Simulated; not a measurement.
Structure: a 5-atom cell of RbPbCl₃ (Pm-3m) from a materials database, at its r2SCAN+rVV10 minimum. Rb is surrounded by 12 Cl at 3.97 Å; Pb is surrounded by 6 Cl at 2.81 Å; Cl is surrounded by 2 Pb at 2.81 Å and 4 Rb at 3.97 Å.

Space group Pm-3m (No. 221). a = 5.618 Å, b = 5.618 Å, c = 5.618 Å, α = 90.00°, β = 90.00°, γ = 90.00°
```
atom  site  symmetry       x       y       z
  Rb    1b      m-3m  0.5000  0.5000  0.5000
  Pb    1a      m-3m  0.0000  0.0000  0.0000
  Cl    3d    4/mm.m  0.5000  0.0000  0.0000
```

5 runs of the program on this cell differ in the functional (and in the settings that go with it). Levels are in eV from each run's valence top; v1 is the last filled band, c1 the first empty one.

Run A, mean stress +0.9 GPa (compression positive):
```tsv
point	v4	v3	v2	v1	c1	c2
Γ	-3.18	-3.10	-3.10	-3.10	3.58	5.55
X	-3.27	-3.16	-3.16	-1.94	3.76	5.15
M	-3.35	-3.23	-2.73	-0.93	3.24	3.24
R	-2.72	-2.72	-2.72	0.00	2.67	2.67
```

Run B, mean stress +0.6 GPa (compression positive):
```tsv
point	v4	v3	v2	v1	c1	c2
Γ	-2.80	-2.75	-2.75	-2.75	3.33	5.19
X	-2.90	-2.79	-2.79	-1.77	3.43	4.87
M	-2.97	-2.93	-2.38	-0.85	2.91	2.91
R	-2.37	-2.37	-2.37	0.00	2.36	2.36
```

Run C, mean stress -1.4 GPa (compression positive):
```tsv
point	v4	v3	v2	v1	c1	c2
Γ	-2.51	-2.47	-2.47	-2.47	2.55	4.57
X	-2.63	-2.52	-2.52	-1.64	2.87	4.11
M	-2.70	-2.66	-2.09	-0.79	2.36	2.36
R	-2.08	-2.08	-2.08	0.00	1.80	1.80
```

Run D, mean stress +1.3 GPa (compression positive):
```tsv
point	v4	v3	v2	v1	c1	c2
Γ	-2.59	-2.54	-2.54	-2.54	2.86	4.80
X	-2.69	-2.59	-2.59	-1.67	3.03	4.38
M	-2.76	-2.72	-2.18	-0.81	2.53	2.53
R	-2.17	-2.17	-2.17	0.00	1.99	1.99
```

Run E, mean stress +0.9 GPa (compression positive):
```tsv
point	v4	v3	v2	v1	c1	c2
Γ	-3.29	-3.22	-3.22	-3.22	4.34	6.32
X	-3.39	-3.27	-3.27	-2.01	4.51	5.93
M	-3.47	-3.33	-2.84	-0.96	3.98	3.98
R	-2.83	-2.83	-2.83	0.00	3.40	3.40
```

**Question.** Match the runs to LDA, PBE, r2SCAN, HSE06, DDH-PBE0.

**Answer.** A is HSE06, B is r2SCAN, C is LDA, D is PBE, E is DDH-PBE0. In order of the gap: LDA 1.80, PBE 1.99, r2SCAN 2.36, HSE06 2.67, DDH-PBE0 3.40 eV.

No spin polarisation and no zero-point or thermal motion.

Spin-orbit coupling is left out; in compounds of Pb, Bi, Tl or Hg it can lower a gap by up to about 1 eV, split its edges or invert the bands.

The program warns that its thresholds are loose for a hybrid's stress.

The meshes of the hybrids are coarse, so their gaps aren't converged to the digits shown.

Cost: 8 timed runs behind this (inputs of 5 atoms) took 2.7 s to 7 min of wall time each (median 18 s), on 4 threads of Arm Neoverse N1. Among them: LDA single point, 2.7 s; PBE band structure, 4.9 s; r2SCAN single point, 6.3 s; r2SCAN+rVV10 relaxation, 28 s; HSE06 single point, 94 s. Launch command: `dft run input.yaml --threads 4 --pin off --max-ram 5529MiB --backend cpu --events-out ev --progress --plain --runs-dir out`. The times give a sense of scale, and aren't a controlled comparison. The hosts were shared with other jobs. The program was a development build.
